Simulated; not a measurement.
CsPbF3 (started from an entry of an open crystallographic database) at its r2SCAN geometry, run in a plane-wave code at 4 levels of theory. No magnetic order and no zero-point or thermal motion.

The LDA input:
```yaml
crystal:
  lattice:
    - [4.8343273073, 0.0, 0.0]
    - [0.0, 4.8343273073, 0.0]
    - [0.0, 0.0, 4.8343273073]
  atoms:
    - { symbol: Cs, position: [0.5, 0.5, 0.5] }
    - { symbol: Pb, position: [0.0, 0.0, 0.0] }
    - { symbol: F, position: [0.5, 0.0, 0.0] }
    - { symbol: F, position: [0.0, 0.5, 0.0] }
    - { symbol: F, position: [0.0, 0.0, 0.5] }
kpoints:
  mp_grid: { grid: [6, 6, 6] }
  band_path:
    path: [[0.0, 0.0, 0.0], [0.0, 0.5, 0.0], [0.5, 0.5, 0.0], [0.5, 0.5, 0.5]]
    npoints: 1
hamiltonian:
  xc: lda
scf:
  occupations: { method: fixed }
  n_extra_bands: 5
output:
  forces: true
  stress: true
  eigenvalues: true
```

Main results, then, where recorded, the levels near the gap in eV from the Fermi energy (columns number the bands from 0), one row a point of the path (Γ, X, M, R):
```
Crystal: 5 atoms, lattice volume = 112.982 Å³
Symmetry: 48 space group operations
Space group: Pm-3m (ITA 221)
```
```
Basis set: ecut = 420 eV, 2205 PW (Γ)
k-points: 20 of 216
SCF converged after 6 iterations
Free energy (F): -19492.437993 eV
Fermi energy:    4.969688 eV
--- Stress (GPa, compression-positive) ---
       -2.995431       0.000000       0.000000
        0.000000      -2.995431       0.000000
        0.000000       0.000000      -2.995431
  P = ⅓ Tr σ = -2.9954 GPa (-29.954 kbar)
```
```tsv
band_19	band_20	band_21	band_22	band_23	band_24
-3.415	-3.415	-3.415	4.278	4.652	4.652
-3.499	-3.499	-1.971	3.043	5.274	5.274
-3.565	-3.254	-0.915	3.637	3.637	5.535
-3.248	-3.248	0.000	2.634	2.634	2.634
```

With LDA the gap is 2.63 eV and direct, at R.

PBE+SOC. Against the first input these blocks differ (the band path and keys that only write files left aside):
```yaml
hamiltonian:
  xc: pbe
scf:
  occupations: { method: fixed }
  n_extra_bands: 10
magnetization:
  noncollinear: true
  spin_orbit: true
```

```
Basis set: ecut = 420 eV, 2205 PW (Γ)
k-points: 20 of 216
SCF converged after 8 iterations
Free energy (F): -20049.087492 eV
Fermi energy:    5.455480 eV
--- Stress (GPa, compression-positive) ---
        1.812350       0.000000       0.000000
        0.000000       1.812350       0.000000
        0.000000       0.000000       1.812350
  P = ⅓ Tr σ = 1.8124 GPa (18.124 kbar)
```
```tsv
band_38	band_39	band_40	band_41	band_42	band_43	band_44	band_45	band_46	band_47	band_48	band_49
-3.564	-3.564	-3.452	-3.452	-3.452	-3.452	4.570	4.570	4.767	4.767	4.767	4.767
-3.604	-3.604	-3.533	-3.533	-1.981	-1.981	2.967	2.967	4.909	4.909	5.399	5.399
-3.621	-3.621	-3.333	-3.333	-0.919	-0.919	2.823	2.823	4.215	4.215	5.668	5.668
-3.316	-3.316	-3.316	-3.316	0.000	0.000	1.690	1.690	3.127	3.127	3.127	3.127
```

The PBE+SOC gap is direct at R: 1.69 eV. At this geometry PBE+SOC finds +1.81 GPa, compression counted positive: its own equilibrium volume is larger.

Question: Another run on the same cell gave
```
Basis set: ecut = 500 eV, 2897 PW (Γ)
k-points: 20 of 216
SCF converged after 7 iterations
Free energy (F): -20040.828813 eV
Fermi energy:    5.191675 eV
--- Stress (GPa, compression-positive) ---
       -0.029348       0.000000       0.000000
        0.000000      -0.029348       0.000000
        0.000000       0.000000      -0.029348
  P = ⅓ Tr σ = -0.0293 GPa (-0.293 kbar)
```
```tsv
band_19	band_20	band_21	band_22	band_23	band_24
-3.729	-3.729	-3.729	5.052	5.086	5.086
-3.814	-3.814	-2.060	3.606	5.726	5.801
-3.837	-3.578	-0.953	4.218	4.218	6.056
-3.571	-3.571	0.000	3.187	3.187	3.187
```
Which level of theory and mesh gave it?

Answer: It is r2SCAN, on 6×6×6; the blocks that differ from the first input, but for the band path:
```yaml
hamiltonian:
  xc: r2scan
```
The r2SCAN gap is direct at R: 3.19 eV. The mean stress is close to zero (-0.03 GPa).

Hartree-Fock. Against the first input these blocks differ (the band path and keys that only write files left aside):
```yaml
kpoints:
  mp_grid: { grid: [4, 4, 4] }
hamiltonian:
  xc: hf
```

```
Basis set: ecut = 420 eV, 2205 PW (Γ)
k-points: 10 of 64
Exchange kernel: α = 1.0000, full range, Wigner–Seitz truncation, v(0) = 12815.4824 eV·Å³, q-mesh 4×4×4
hybrid outer 1: dexx = +9.121e-1 eV, tail = 6.39e-3 eV
hybrid outer 2: dexx = +3.365e-4 eV, tail = 4.40e-5 eV, Δε = 7.36e-2 eV
hybrid outer 3: dexx = +6.341e-6 eV, tail = 3.30e-7 eV, Δε = 5.35e-3 eV, ΔF = 1.51e-27 eV/Å
hybrid outer 4: dexx = +2.590e-8 eV, tail = 1.31e-8 eV, Δε = 3.31e-4 eV, ΔF = 4.44e-27 eV/Å
hybrid SCF converged: 4 outer / 21 inner (+3 warm-up)
Free energy (F): -19780.611003 eV
Fermi energy:    2.410242 eV
--- Stress (GPa, compression-positive) ---
        3.423238       0.000000       0.000000
        0.000000       3.423238       0.000000
        0.000000       0.000000       3.423238
  P = ⅓ Tr σ = 3.4232 GPa (34.232 kbar)
```
```tsv
band_19	band_20	band_21	band_22	band_23	band_24
-7.268	-7.268	-5.863	11.810	11.821	11.821
-7.423	-7.423	-2.978	10.398	12.562	13.054
-7.375	-7.279	-1.396	11.359	11.359	12.969
-7.273	-7.273	0.000	10.078	10.078	10.078
```

The Hartree-Fock gap is direct at R: 10.08 eV. At this geometry Hartree-Fock finds +3.4 GPa, compression counted positive: its own equilibrium volume is larger. The stress of a hybrid is loosely converged here.

The hybrids run on coarser meshes, which limits their stresses and small splittings of levels.

Totals of different functionals, or with and without spin-orbit coupling, can't be compared.

Only the levels marked +SOC include spin-orbit coupling.

The meshes of the hybrids are coarse, so their gaps aren't converged to the digits shown.

Cost: 7 timed runs behind this (inputs of 5 atoms) took 2.2 to 93 s of wall time each (median 12 s), on 2 threads of AMD EPYC 7R13 (Zen 3), plus one NVIDIA H100 GPU for 2 of the runs. Among them: LDA single point, 2.2 s on 2 threads; PBE band structure, 3.4 s on 2 threads; r2SCAN single point, 4.5 s on 2 threads; PBE relaxation, 12 s on 2 threads; r2SCAN relaxation, 13 s on 2 threads. The times give a sense of scale, and aren't a controlled comparison. The hosts were shared, so the times are rough. The program was a development build.
